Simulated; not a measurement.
# ErSi, space group Cmcm: a conversion between chain and input file

With the Python package of the program (0.2.0).

The cells in order, each with its output:

```python
from pathlib import Path

import dft as az

crystal = (
    az.Lattice.from_parameters(4.195, 10.353, 3.779, alpha=90, beta=90, gamma=90)
    .space_group(63, hermann_mauguin="Cmcm")
    .atom("Er", [0.0, 0.142, 0.75])
    .atom("Si", [0.0, 0.413, 0.75])
    .primitive()
    .moments(Er=3)
)
```

```python
[site.symbol for site in crystal.resolved().sites]
```

    ['Er', 'Er', 'Si', 'Si']

```python
calculation = (
    crystal.calculation()
    .occupations("Fermi-Dirac", width=0.05)  # the run then minimises F = E - TS
    .functional(az.Functional.PBESOL, dispersion="D4")
    .spin("collinear")  # spin-polarised run
    .kpoints(4, 4, 4, center="gamma")
    .relax(cell=True, pressure=1)  # relax until the tolerances are met
)
Path("written.yaml").write_text(calculation.to_yaml())
back = az.Calculation.from_yaml("written.yaml")
print(back.to_python())
print("same input:", back.to_yaml() == calculation.to_yaml())
```

    (
        az.Lattice.from_parameters(4.195, 10.353, 3.779, alpha=90.0, beta=90.0, gamma=90.0)
        .space_group(63, hermann_mauguin="Cmcm")
        .atom("Er", (0.0, 0.142, 0.75))
        .atom("Si", (0.0, 0.413, 0.75))
        .primitive()
        .moments({"Er": 3.0})
        .calculation()
        .kpoints(4, 4, 4, shift=(0.0, 0.0, 0.0))
        .functional("pbesol", dispersion="d4")
        .spin("collinear")
        .occupations(method="fermi_dirac", width=0.05)
        .relax(cell=True, pressure=1.0)
    )
    
    same input: True

It writes `written.yaml`:
```yaml
crystal:
  lattice:
    a: 4.195
    b: 10.353
    c: 3.779
    alpha: 90.0
    beta: 90.0
    gamma: 90.0
  space_group: 63
  setting:
    hermann_mauguin: Cmcm
  atoms:
    - { symbol: Er, position: [0.0, 0.142, 0.75] }
    - { symbol: Si, position: [0.0, 0.413, 0.75] }
  reduce_to_primitive: true
kpoints:
  mp_grid:
    grid: [4, 4, 4]
    shift: [0.0, 0.0, 0.0]
hamiltonian:
  xc: pbesol
  dispersion: d4
magnetization:
  spin_polarized: true
  per_species:
    Er: 3.0
scf:
  occupations:
    method: fermi_dirac
    width: 0.05
relax:
  cell:
    p_target: 1.0
```

The input is only written out: it wasn't run, and its settings aren't tested.

(A comment or docstring line of the script was reworded after the run, the code is as it ran.)

Cost: the run behind this (4 atoms in its input) took 0.5 s (wall time) on one thread of Arm Neoverse V1. The host was shared, and the program was a development build.
